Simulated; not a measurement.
# IrPt (R-3m) in the unnamed code: settings compared

Aim: see how the results for IrPt move with the level of theory and the settings. Levels: HSE06, HSE03, HSEsol. Tasks: band structure.

Program: the unnamed code. These are calculated values, not measurements. Logs are shortened: lines on timing, memory, paths and dates and some standing lists are left out, and cuts for length are marked.

### 1 The structure

The structure is trigonal, space group R-3m (No. 166). The conventional cell has a = 2.785 Å, b = 2.785 Å, c = 13.499 Å, α = 90.00°, β = 90.00°, γ = 120.00°. Pt (site symmetry -3m) has 6 Ir at 2.77 Å and 6 Pt at 2.78 Å as nearest neighbours. Ir (site symmetry -3m) is surrounded by 6 Pt at 2.77 Å and 6 Ir at 2.78 Å.

The cell comes from a database or a generator and needn't be the stable form of this composition.

### 2 Band structure, HSE06

input

```
crystal:
  lattice:
    - [1.3924249017, 0.8039168918, 4.4996969227]
    - [-1.3924249017, 0.8039168918, 4.4996969227]
    - [0.0, -1.6078337837, 4.4996969227]
  atoms:
    - { symbol: Pt, position: [0.5, 0.5, 0.5] }
    - { symbol: Ir, position: [0.0, 0.0, 0.0] }
hamiltonian:
  xc: hse06
  pseudopotentials: { kind: paw }
kpoints:
  mp_grid: { grid: [6, 6, 6] }
  band_path:
    path:
      - [[0.0, 0.0, 0.0], [0.5, 0.0, 0.0], [0.5, 0.1879463188, -0.1879463188]]
      - [[0.8120536812, 0.5, 0.1879463188], [0.5, 0.5, 0.5], [0.0, 0.0, 0.0], [0.3439731594, 0.0, -0.3439731594]]
      - [[0.6560268406, 0.3439731594, 0.0], [0.5, 0.5, 0.0], [0.6560268406, 0.6560268406, 0.1879463188], [0.5, 0.5, 0.5]]
      - [[0.5, 0.0, 0.0], [0.8120536812, 0.3439731594, 0.3439731594]]
    npoints: 4
scf:
  occupations: { method: fermi_dirac, width: 0.05 }
  n_extra_bands: 6
output:
  forces: true
  stress: true
  eigenvalues: true
  fatbands: false
```

Potentials or basis: unnamed-code PAW.

Standard output:

```text
Warning: output.stress: scf.convergence.dr2_threshold = 1e-7 eV (the SCF's general default) is looser than the 2e-10 eV advised for a printed stress (1e-10 eV for each atom of the cell: 2). What an SCF threshold leaves in a stress goes as its square root, and in the free energy as the threshold itself, and one threshold admits the most on a small cell: of the crystals measured, under no hybrid functional and no lock of the moments, on runs that ended without the residual-converged pass, on stresses that held no estimate of that error, the worst erred by over 100 MPa in a component at 1e-7 eV an atom and by under 5 at 1e-10. Set scf.convergence.dr2_threshold to 2e-10 eV or tighter. The threshold is an SCF's pass mark: one that does not reach it within its budget of iterations ends unconverged, or closes short of it on a stop that the run arms, and scf.convergence.dr2_threshold's page says what that costs each kind of run
Warning: output.stress: scf.exx.energy_threshold = 1e-6 eV is looser than the 2e-8 eV advised for a stress under a hybrid functional (1e-8 eV for each atom of the cell: 2). Every SCF of the exchange loop can meet its threshold on dr2 while the loop round them stops early: no threshold on dr2 bounds what that leaves in the stress. Set scf.exx.energy_threshold to 2e-8 eV or tighter. The threshold is the loop's pass mark: a loop that does not reach it within its budget of cycles ends unconverged, and scf.exx.energy_threshold's page has the law
basis.fft_grid_basis auto: the FFT boxes are laid along the combinations [[1, 0, -1], [0, 1, -1], [0, 0, 1]] of the cell's own vectors, 2.785, 2.785 and 4.778 Å long. The dense box has 20×20×32 points. Along the cell's own vectors, as sized, it would have 32×32×32, 2.56 times as many. Of the 12 symmetry operations that the crystal satisfies within crystal.symmetry.tolerance (time reversal apart; of a slab, those that keep its plane) the dense box along the cell's own vectors carries 12, and the one as laid loses 8 of those. basis.fft_grid_basis: typed keeps the cell's own vectors: state it where this run's energies or levels are differenced outside the engine with another run's, or held beside a run that keeps those vectors.
scf.n_extra_bands = 6 over 18 filled bands (N_el = 35.0): the run solves 24 bands
GPUs: using 1 of 1 available (devices: 1).
Engine: dft, x86_64-unknown-linux-gnu
Pseudopotentials: kind: paw
Pseudopotential: Pt, paw, valence charge 18, recommended cutoff 420 eV (normal), Pt.paw
Pseudopotential: Ir, paw, valence charge 17, recommended cutoff 420 eV (normal), Ir.paw
Functional definition: HSE06
  parameter a = 0.25
  parameter omega = 0.11/bohr
  exchange = pbe_x - a*pbe_x_sr(omega) + a*exact_x_sr(omega)
  correlation = pbe_c
device memory: the entry about to start is reckoned to put 0.6 GiB on a device that reports 52.1 GiB free (of which the cap on the GPU budget leaves the run 18.0 GiB)
GPU FFT provider: cuFFT
GPU libraries: cuBLAS 13.8.2, cuFFT 12.4.0, cuSOLVER 12.3.4
Crystal: 2 atoms, lattice volume = 30.222 Å³
Basis set: ecut = 420 eV, 603 PW (Γ), FFT grids on a1−a3, a2−a3, a3, exchange–correlation on 40×40×64 points (8 copies of the dense FFT grid, shifted against one another)
Bands: 24, of which v1, the nominal top of the filled ones, is band 18 counted from 1 (17 counted from 0)
Symmetry: 12 space group operations
Space group: R-3m (ITA 166), of the structure as read, at distance tolerance 3.1e-5 Å
k-points: 32 of 216
Non-local potential: Pt, projectors of the file, l = 0: 3, l = 1: 2, l = 2: 2, l = 3: 1
Non-local potential: Ir, projectors of the file, l = 0: 3, l = 1: 2, l = 2: 2, l = 3: 1
PAW form: soft (Blöchl's): semilocal exchange-correlation on the pseudo side does not see the compensation charge
PAW frozen core: Pt, regenerated for the run's functional, and the local potential with it (the file was generated under x = pbe(κ = 0.804, μ = 0.2195149727645171), c = pbe(β = 0.06672455060314922))
PAW frozen core: Ir, regenerated for the run's functional, and the local potential with it (the file was generated under x = pbe(κ = 0.804, μ = 0.2195149727645171), c = pbe(β = 0.06672455060314922))
PAW one-centre angular grid: Pt, 590 points (default); XC on 64 Gauss nodes
PAW one-centre angular grid: Ir, 590 points (default); XC on 64 Gauss nodes
Initial density: superposition of atomic densities (neutral atoms: chi_scale 0, normalization atom), corrected by the library's trained network
Initial wavefunctions: pseudopotential atomic-orbital guess
GPU buffer pool allocated for 12800 grid points (all kernels)
GPU transforms: local potential and band sums: pruned to the plane-wave sphere, on 20×20×32
Functional: x = pbe(κ = 0.804, μ = 0.2195149727645171), c = pbe(β = 0.06672455060314922), warm-up for x = pbe(κ = 0.804, μ = 0.2195149727645171) + 0.25 (exact − pbe) at short range (hse, ω = 0.20786987370883472 Å⁻¹), c = pbe(β = 0.06672455060314922); HSE06 as pw.x's `hse` composes it (authors' and Libxc's form: `xc: wpbeh`)
SCF iter   1: F=—  HF=-24458.183956 eV  |F-HF|=—  |Δ(HF+E_count)|=         —  Δρ=1.10e-2  dr2=3.73e-2  ethr=1.77e-3  ⟨swp⟩=7.6  Hψ=3148  notcnv=0
preconditioner: auto → Kerker (q_TF=auto, 2.796 Å⁻¹)  [metal: Δε(μ)=0.065 eV  Ē_g=11.767 eV  σ=0.050 eV  W_gap=0.31  n_scr=16 (ndim 8)  ℏωp=29.4 eV  f_vac=0.000  D(μ)=3.07/eV (n_scr^D=36)]
SCF iter   2: F=—  HF=-24458.180128 eV  |F-HF|=—  |Δ(HF+E_count)|=   3.83e-3  Δρ=4.98e-3  dr2=8.11e-3  ethr=1.07e-4  ⟨swp⟩=3.0  Hψ=1509  notcnv=0  defer=7
iter 3 solved again at ethr=2.99e-7 eV; its pass at ethr=2.32e-5 eV (dr2=1.05e-4 eV) is discarded
SCF iter   3: F=—  HF=-24458.179124 eV  |F-HF|=—  |Δ(HF+E_count)|=   1.00e-3  Δρ=6.53e-4  dr2=1.05e-4  ethr=2.99e-7  ⟨swp⟩=3.0  Hψ=3105  notcnv=0
SCF iter   4: F=—  HF=-24458.179142 eV  |F-HF|=—  |Δ(HF+E_count)|=   1.79e-5  Δρ=1.21e-4  dr2=8.72e-6  ethr=2.99e-7  ⟨swp⟩=2.0  Hψ=1356  notcnv=0
SCF iter   5: F=—  HF=-24458.179141 eV  |F-HF|=—  |Δ(HF+E_count)|=   8.27e-7  Δρ=3.34e-5  dr2=6.47e-7  ethr=2.49e-8  ⟨swp⟩=2.0  Hψ=1354  notcnv=0
SCF iter   6: F=—  HF=-24458.179141 eV  |F-HF|=—  |Δ(HF+E_count)|=   3.72e-8  Δρ=7.82e-6  dr2=1.36e-8  ethr=1.85e-9  ⟨swp⟩=2.0  Hψ=1355  notcnv=0
SCF iter   7: F=—  HF=-24458.179141 eV  |F-HF|=—  |Δ(HF+E_count)|=  1.82e-10  Δρ=2.21e-6  dr2=1.04e-9  ethr=3.89e-11  ⟨swp⟩=3.0  Hψ=1532  notcnv=0
[... 22 lines left out ...]
SCF 2 stopped early in 7 iterations: F = -24461.832690 eV  dr2 = 7.93e-6
hybrid outer 1: dexx = +2.834e-2 eV, tail = 8.06e-5 eV
GPU FFT provider: cuFFT
GPU libraries: cuBLAS 13.8.2, cuFFT 12.4.0, cuSOLVER 12.3.4
GPU buffer pool allocated for 12800 grid points (all kernels)
GPU transforms: local potential and band sums: pruned to the plane-wave sphere, on 20×20×32
Exchange kernel: α = 0.2500, screened, ω = 0.2079 Å⁻¹, Wigner–Seitz truncation, v(0) = 1038.9863 eV·Å³, q-mesh 6×6×6, nearest image of the exchange supercell L = 16.71 Å, pair-density grid 16×16×32, without the augmentation charges, whose exchange is taken in its separable form by FFT convolution over the k-point mesh (the finest that the files' search goes to), smooth part of the exact exchange by density-matrix convolution in up to 2.45 GiB of GPU memory as planned if the GPU has room (build and FFT work areas not counted)
Frozen-core exchange: fock
SCF iter   1: F=—  HF=-24461.832568 eV  |F-HF|=—  |Δ(HF+E_count)|=         —  Δρ=1.18e-4  dr2=1.88e-6  ethr=1.15e-6  ⟨swp⟩=3.6  Hψ=1867  notcnv=0
preconditioner: auto → Kerker (q_TF=auto, 2.796 Å⁻¹)  [metal: Δε(μ)=0.106 eV  Ē_g=13.284 eV  σ=0.050 eV  W_gap=0.41  n_scr=16 (ndim 8)  ℏωp=29.4 eV  f_vac=0.000  D(μ)=1.87/eV (n_scr^D=22)]
SCF iter   2: F=—  HF=-24461.832569 eV  |F-HF|=—  |Δ(HF+E_count)|=   1.59e-6  Δρ=9.45e-5  dr2=2.28e-6  ethr=3.56e-9  ⟨swp⟩=3.2  Hψ=1622  notcnv=0
SCF iter   3: F=—  HF=-24461.832569 eV  |F-HF|=—  |Δ(HF+E_count)|=   3.65e-8  Δρ=6.60e-5  dr2=7.51e-7  ethr=3.56e-9  ⟨swp⟩=2.3  Hψ=1364  notcnv=0  defer=1
SCF iter   4: F=—  HF=-24461.832569 eV  |F-HF|=—  |Δ(HF+E_count)|=   9.76e-8  Δρ=1.93e-5  dr2=1.08e-7  ethr=2.04e-9  ⟨swp⟩=2.8  Hψ=1393  notcnv=0  defer=2
SCF iter   5: F=-24461.832569 eV  HF=-24461.832569 eV  |F-HF|=2.13e-9  |Δ(HF+E_count)|=   1.31e-9  Δρ=4.41e-6  dr2=4.39e-9  ethr=2.79e-10  ⟨swp⟩=3.5  Hψ=1526  notcnv=0  defer=8
SCF 3 converged in 5 iterations: F = -24461.832569 eV  dr2 = 4.39e-9
  Residual-converged pass: ⟨swp⟩=3.0  Hψ=1768  notcnv=0  max |occ|·‖R‖ = 2.2e-6 eV (tolerance 2.4e-6 eV)  dr2=4.49e-9  dr2_onsite=9.58e-11  max |Δocc| = 2.6e-11
hybrid outer 2: dexx = +2.512e-6 eV, tail = 7.69e-8 eV, Δε = 1.77e-3 eV (about 6.43e-5 eV left of the loop's levels)
device memory: the entry about to start is reckoned to put 0.4 GiB on a device that reports 63.6 GiB free (of which the cap on the GPU budget leaves the run 18.0 GiB)
NSCF: frozen V_eff on 40 k-points, pencils in batches of 32, up to order 108
hybrid SCF converged: 2 outer / 12 inner (+8 warm-up), last move |dexx| = 2.51e-6 eV, tail = 7.69e-8 eV
Stability not checked: this state was not tested for a lower state beside it, because the functional holds exact exchange (a hybrid, or Hartree-Fock), whose exchange loop this test does not read (fock_operator; see scf.lower_state_search)
Free energy (F): -24461.832569 eV
Frozen-core exchange: fock
Harris-Foulkes:  -24461.832569 eV  (|F-HF|=2.13e-9)
Internal energy: -24461.817521 eV  (E = F + TS)
E sigma→0 (E₀):  -24461.825045 eV
Entropy (-TS):   -0.015048 eV (-7.524 meV/atom)
Fermi energy:    23.009955 eV
--- Per-component energies (eV) ---
  E_band       = -322.435240
  E_kinetic    = 1258.236592
  E_local      = -2604.693911  (includes V_loc(G=0)·N_el)
  E_nonlocal   = 274.464878
  E_hartree    = 976.523149
  E_xc         = -421.037696
  E_vxc        = -475.887587  (∫ρ·V_xc dr)
  E_exx        = -120.323124  (= α·E_x^exact, valence–valence)
  E_paw        = -18667.250906  (= ΣΔE_a)
  E_vpaw       = -486.956693  (= ΣTr[D̂ρ^β])
  E_aug_tail   = 0.000266  (compensation charges beyond the density's cutoff)
  E_ewald      = -5153.508329
  E_core_change = -4.228439  (= ΣΔE_core)
  E_smearing   = -0.015048  (= −TS)
  E_closure    = -0.000002  (closes the sum)
  Σ components = -24461.832569   (vs F -24461.832569, Δ=-3.64e-12)
--- Forces (eV/Å), atoms counted from 1 ---
  atom   1  Pt    -0.00000000     0.00000000     0.00000000
  atom   2  Ir     0.00000000     0.00000000     0.00000000
  max |Σ_I F_I| component: 3.29e-29 eV/Å
--- Stress (GPa, compression-positive) ---
      -11.942061       0.000000      -0.000000
        0.000000     -11.942061       0.000000
       -0.000000       0.000000     -13.564367
  P = ⅓ Tr σ = -12.4828 GPa (-124.828 kbar)
--- Band table (eV; the first three rows and the last of 32) ---
  k-point 0: bands = ["-80.0880", "-73.5280", "-33.1297", "-32.7306", "-32.7306", "-29.0284", "-28.7532", "-28.7532", "11.8433", "14.8402", "18.3062", "18.3062", "18.8568", "18.9001", "18.9001", "21.0686", "21.0686", "22.6621", "23.7994", "23.7994", "30.6204", "37.8517", "38.3685", "43.0463"]
  k-point 1: bands = ["-80.0818", "-73.5184", "-33.1108", "-32.8350", "-32.7576", "-29.0181", "-28.8970", "-28.7883", "12.9495", "15.7402", "17.7643", "18.2158", "19.0206", "19.2839", "19.3692", "20.1308", "20.6091", "21.4517", "23.3705", "27.0178", "30.6807", "38.9243", "39.9288", "40.8474"]
  k-point 2: bands = ["-80.0693", "-73.4990", "-33.0733", "-33.0433", "-32.8119", "-29.1806", "-28.9980", "-28.8584", "15.2377", "16.3561", "17.2522", "17.7342", "18.6534", "19.1364", "19.7724", "20.7319", "22.1713", "22.3600", "23.3763", "28.5984", "33.2265", "34.2162", "37.3247", "41.1678"]
  k-point 31: bands = ["-80.0880", "-73.5283", "-33.1035", "-32.7295", "-32.7295", "-29.0607", "-28.7535", "-28.7535", "14.0706", "14.2282", "18.0947", "18.6676", "18.6676", "18.8673", "19.7076", "19.7076", "20.7735", "20.7735", "22.1540", "22.1540", "37.5188", "37.9706", "40.2321", "40.8867"]
```

Wall time 55 s (1 × NVIDIA H100 80GB HBM3 with 2 threads of AMD EPYC 7R13 (Zen 3), shared host); peak memory 2.5 GiB.

Results:

```
Free energy            : -24461.8326 eV
Pressure               : -12.5 GPa
Band gap on the k mesh : none (metal or under the smearing width)
```

Levels at the corners of the path, in eV from the Fermi level:
```tsv
point	band 13	band 14	band 15	band 16	band 17	band 18	band 19	band 20	band 21	band 22
Γ	-4.15	-4.11	-4.11	-1.94	-1.94	-0.35	0.79	0.79	7.61	14.84
L	-4.27	-3.47	-3.03	-1.87	-0.34	1.54	3.44	4.41	8.42	9.09
B1	-4.35	-3.55	-2.31	-2.14	-0.11	0.64	6.18	6.35	7.28	7.83
B	-4.35	-3.55	-2.31	-2.14	-0.11	0.64	6.18	6.35	7.28	7.83
Z	-4.34	-4.14	-3.30	-3.30	-2.24	-2.24	-0.86	-0.86	14.51	14.96
Γ	-4.15	-4.11	-4.11	-1.94	-1.94	-0.35	0.79	0.79	7.61	14.84
X	-4.51	-3.54	-2.43	-1.92	-0.26	0.54	5.75	6.58	6.97	9.67
Q	-4.51	-3.54	-2.43	-1.92	-0.26	0.54	5.75	6.58	6.97	9.67
F	-4.33	-0.48	-0.45	0.34	0.61	1.40	1.74	2.10	7.41	10.68
P1	-4.29	-1.96	-0.51	-0.29	0.16	1.53	2.05	2.56	7.27	11.45
Z	-4.34	-4.14	-3.30	-3.30	-2.24	-2.24	-0.86	-0.86	14.51	14.96
L	-4.27	-3.47	-3.03	-1.87	-0.34	1.54	3.44	4.41	8.42	9.09
P	-4.29	-1.96	-0.51	-0.29	0.16	1.53	2.05	2.56	7.27	11.45
```

Caveat: the k mesh is coarse (spacing up to 0.44 Å⁻¹), so the values aren't converged, least of all with exact exchange; spin-orbit coupling is left out, which moves the levels of the heavy elements; the PAW data sets come from PBE, with cores solved anew for the run's functional, which leaves a small shift of forces and pressure; the thresholds are loose for stress.

### 3 Band structure, HSE03

input: that of step 2 with these lines changed.

```diff
@@ -9,3 +9,3 @@
 hamiltonian:
-  xc: hse06
+  xc: { exchange: pbe, correlation: pbe, exx: { coeff: 0.25, omega: 0.3 } }
   pseudopotentials: { kind: paw }
@@ -28 +28,5 @@
   fatbands: false
+  write_density: true
+  write_potential: true
+  elf: true
+  volumetric_format: npy
```

Potentials or basis: unnamed-code PAW.

Run time: 70 s. Hardware: 1 × NVIDIA H100 80GB HBM3 with 2 threads of AMD EPYC 7R13 (Zen 3), shared host; peak memory 2.6 GiB.

Results (log left out):

| Property | Result |
| --- | --- |
| Free energy | -24461.9022 eV |
| Pressure | -11.6 GPa |
| Band gap on the k mesh | none (metal or under the smearing width) |

Stress tensor (GPa, compression positive):
```
-11.10   0.00   0.00
  0.00 -11.10   0.00
  0.00   0.00 -12.71
```

Levels at the corners of the path, in eV from the Fermi level:
```csv
point,band 15,band 16,band 17,band 18,band 19,band 20
Γ,-3.97,-1.81,-1.81,-0.31,0.72,0.72
L,-2.92,-1.78,-0.28,1.44,3.35,4.30
B1,-2.20,-2.03,-0.12,0.58,6.04,6.21
B,-2.20,-2.03,-0.12,0.58,6.04,6.21
Z,-3.17,-3.17,-2.14,-2.14,-0.81,-0.81
Γ,-3.97,-1.81,-1.81,-0.31,0.72,0.72
X,-2.32,-1.82,-0.26,0.49,5.61,6.44
Q,-2.32,-1.82,-0.26,0.49,5.61,6.44
F,-0.40,0.31,0.61,1.32,1.64,2.08
P1,-0.43,-0.29,0.17,1.44,2.00,2.48
Z,-3.17,-3.17,-2.14,-2.14,-0.81,-0.81
L,-2.92,-1.78,-0.28,1.44,3.35,4.30
P,-0.43,-0.29,0.17,1.44,2.00,2.48
```

Caveat: the k mesh is coarse (spacing up to 0.44 Å⁻¹), so the values aren't converged, least of all with exact exchange; spin-orbit coupling is left out, which moves the levels of the heavy elements; the PAW data sets come from PBE, with cores solved anew for the run's functional, which leaves a small shift of forces and pressure; the thresholds are loose for stress.

### 4 Band structure, HSEsol

input: that of step 3 with these lines changed.

```diff
@@ -9,3 +9,6 @@
 hamiltonian:
-  xc: { exchange: pbe, correlation: pbe, exx: { coeff: 0.25, omega: 0.3 } }
+  xc:
+    exchange: hjs_pbesol
+    correlation: pbesol
+    exx: { coeff: 0.25, omega: 0.207 }
   pseudopotentials: { kind: paw }
@@ -28,5 +31 @@
   fatbands: false
-  write_density: true
-  write_potential: true
-  elf: true
-  volumetric_format: npy
```

Run time: 59 s. Hardware: 1 × NVIDIA H100 80GB HBM3 with 2 threads of AMD EPYC 7R13 (Zen 3), shared host; peak memory 2.5 GiB.

The run converged. Its results:

```
Free energy            : -24257.1701 eV
Pressure               : -18.9 GPa
Band gap on the k mesh : none (metal or under the smearing width)
```

Stress tensor (GPa, compression positive):
```
-18.28   0.00   0.00
  0.00 -18.28   0.00
  0.00   0.00 -20.06
```

Levels at the corners of the path, in eV from the Fermi level:
```tsv
point	band 14	band 15	band 16	band 17	band 18	band 19	band 20	band 21
Γ	-4.12	-4.12	-1.93	-1.93	-0.38	0.79	0.79	7.58
L	-3.49	-3.04	-1.88	-0.33	1.54	3.43	4.39	8.39
B1	-3.57	-2.31	-2.13	-0.12	0.64	6.15	6.32	7.25
B	-3.57	-2.31	-2.13	-0.12	0.64	6.15	6.32	7.25
Z	-4.16	-3.31	-3.31	-2.24	-2.24	-0.86	-0.86	14.48
Γ	-4.12	-4.12	-1.93	-1.93	-0.38	0.79	0.79	7.58
X	-3.56	-2.43	-1.92	-0.26	0.54	5.72	6.56	6.94
Q	-3.56	-2.43	-1.92	-0.26	0.54	5.72	6.56	6.94
F	-0.48	-0.47	0.35	0.62	1.40	1.74	2.07	7.38
P1	-1.98	-0.51	-0.31	0.17	1.53	2.04	2.54	7.25
Z	-4.16	-3.31	-3.31	-2.24	-2.24	-0.86	-0.86	14.48
L	-3.49	-3.04	-1.88	-0.33	1.54	3.43	4.39	8.39
P	-1.98	-0.51	-0.31	0.17	1.53	2.04	2.54	7.25
```

Caveat: the k mesh is coarse (spacing up to 0.44 Å⁻¹), so the values aren't converged, least of all with exact exchange; so large a pressure means that the cell lies far from this level's equilibrium, or that cutoff or potentials fall short; spin-orbit coupling is left out, which moves the levels of the heavy elements; the PAW data sets come from PBE, with cores solved anew for the run's functional, which leaves a small shift of forces and pressure; the thresholds are loose for stress.

### 5 The runs side by side

```tsv
level	gap on the mesh (eV)	pressure (GPa)
HSE06	none	-12.5
HSE03	none	-11.6
HSEsol	none	-18.9
```

Alike in all rows: task band structure; potentials or basis unnamed-code PAW; no spin polarisation; cell as given; k mesh 6 × 6 × 6; cutoff (eV) 420; smearing fermi-dirac 0.05 eV; the mesh is coarse, so values aren't converged.

Caveats: all runs use coarse meshes; spin-orbit coupling is left out, which moves the levels of the heavy elements; the PAW data sets come from PBE, with cores solved anew for the run's functional, which leaves a small shift of forces and pressure; the thresholds are loose for stress; so large a pressure means that the cell lies far from this level's equilibrium, or that cutoff or potentials fall short (some runs).

Absolute energies hang on the potentials; compare differences alone.
